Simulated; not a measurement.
Runs of the program on LiPb. Symmetry: Pm-3m, No. 221, cubic system. Conventional cell: a = 3.522 Å, b = 3.522 Å, c = 3.522 Å, α = 90.00°, β = 90.00°, γ = 90.00°. Pb (site symmetry m-3m) is surrounded by 8 Li at 3.05 Å. Li (site symmetry m-3m) is surrounded by 8 Pb at 3.05 Å.

```csv
level,cutoff (eV),gap on the mesh (eV),pressure (GPa),relaxed volume (Å³/atom)
LDA,420,none,0.0,20.74
PBEsol,420,none,0.0,21.70
BLYP,420,none,0.0,(a)
r2SCAN,500,none,0.0,22.22
```

Alike in all rows: task relaxation of cell and atoms; potentials or basis built-in PAW; no spin polarisation; cell relaxed; k mesh 8 × 8 × 8; smearing fermi-dirac 0.05 eV.

Problem. Fill in the values left out.

Solution. (a) 24.24.

Caveats: the plane-wave basis is chosen anew once the cell has moved, so the energies of steps on either side of that aren't comparable; the PAW data sets come from PBE, with cores solved anew for the run's functional, which leaves a small shift of forces and pressure; the potentials were made for another functional, which shifts forces and pressure (some runs).

A k mesh can miss the band edges, and the runs leave out spin-orbit coupling on Pb.

A gap of «none» marks a metal or a gap under the smearing width.

Not every run made on this cell is shown here.

Wall-clock times with 2 atoms in the input: BLYP cell relaxation, 4.3 s; PBEsol cell relaxation, 4.7 s; LDA cell relaxation, 4.8 s; r2SCAN cell relaxation, 11 s. They ran on 2 threads of Intel Xeon Platinum 8259CL (Skylake/Cascade Lake). Each time covers all that its run computed. The hosts were shared, so the times are rough. The program was a development build.
